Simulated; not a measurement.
## GeSe: relaxation of cell and atoms with revPBE

GeSe:

```xyz
2
Lattice="0.0000 2.8085 2.8085 2.8085 0.0000 2.8085 2.8085 2.8085 0.0000" Properties=species:S:1:pos:R:3 pbc="T T T"
Se    2.8085    2.8085    2.8085
Ge    0.0000    0.0000    0.0000
```

Measurements of this composition are mostly on another form, of space group No. 62.

```
Program             : unnamed code
Task                : relaxation of cell and atoms
Functional          : revPBE
Potentials or basis : all-electron LAPW, scalar-relativistic
Basis error allowed : 0.001 eV/atom
k mesh              : 8 × 8 × 8
Occupations         : fermi-dirac, width 0.05 eV
Spin                : no spin polarisation
```

| Quantity | Value |
| --- | --- |
| Relaxed volume | 23.21 Å³/atom |
| Relaxed cell | a = 4.034 Å, b = 4.034 Å, c = 4.034 Å, α = 60.00°, β = 60.00°, γ = 60.00° |
| Space group after relaxing (to 0.05 Å) | Fm-3m (No. 225) |
| Energy gained by relaxing | 8.7 meV/atom |
| Ionic steps | 5 |
| Pressure after relaxing | 0.0 GPa |

Step by step:
```
step  energy change (eV)  largest force (eV/Å)  volume (Å³)
   1              0.0000                0.0000        44.30
   2             -0.0132                0.0000        47.55
   3             -0.0175                0.0000        46.51
   4             -0.0175                0.0000        46.42
   5             -0.0175                0.0000        46.42
```

Final structure:
```xyz
2
Lattice="0.0000 2.8525 2.8525 2.8525 0.0000 2.8525 2.8525 2.8525 0.0000" Properties=species:S:1:pos:R:3 pbc="T T T"
Se    2.8525    2.8525    2.8525
Ge    0.0000    0.0000    0.0000
```

Run time: 28 s on 1 thread of Arm Neoverse V1 (shared host), peak memory 0.29 GiB.
